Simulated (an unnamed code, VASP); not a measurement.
# TiPt in VASP and in the unnamed code

```
CELL_PARAMETERS angstrom
3.19200 0.00000 0.00000
0.00000 3.19200 0.00000
0.00000 0.00000 3.19200
ATOMIC_POSITIONS crystal
Pt 0.00000 0.00000 0.00000
Ti 0.50000 0.50000 0.50000
```

Alike in both runs: task single point; functional PBE; k mesh 8 × 8 × 8; occupations fermi-dirac, width 0.05 eV; no spin polarisation.

|  | VASP | unnamed code |
| --- | --- | --- |
| version | VASP 6.6.1 | unnamed code |
| potentials or method | VASP PAW PBE potentials, release 64 (Pt, Ti_sv) | unnamed-code PAW |
| plane-wave cutoff (eV) | 520 | 420 |
| valence electrons in the cell | 22 | 30 |

```tsv
	VASP	unnamed code	unnamed code less VASP
gap on the k mesh at the Fermi level (eV)	none	none	-
pressure (GPa)	-2.2	-1.9	+0.21
```

A gap of «none» marks a metal or a gap that the smearing closes. The two sets of potentials don't hold the same shells in valence.

Spin-orbit coupling is left out, which matters for the levels of Pt.

Cost of the runs:

|  | VASP | unnamed code |
| --- | --- | --- |
| wall time | not given | 1.1 s |
| run on | 1 core | 2 threads |
| processor | AMD EPYC 9R45 (Zen 5) | Intel Xeon Platinum 8259CL (Skylake/Cascade Lake) |
| launch command | `mpirun -np 1 vasp_std > vasp.out` | `dft run input.yaml --threads 2 --pin off --max-ram 5120MiB --backend cpu --events-out ev --progress --plain --runs-dir out` |

Each run was timed once on a shared host, so it is rough. A run may also have computed things that aren't shown. The unnamed code was a development build. These times show the scale of the cost.
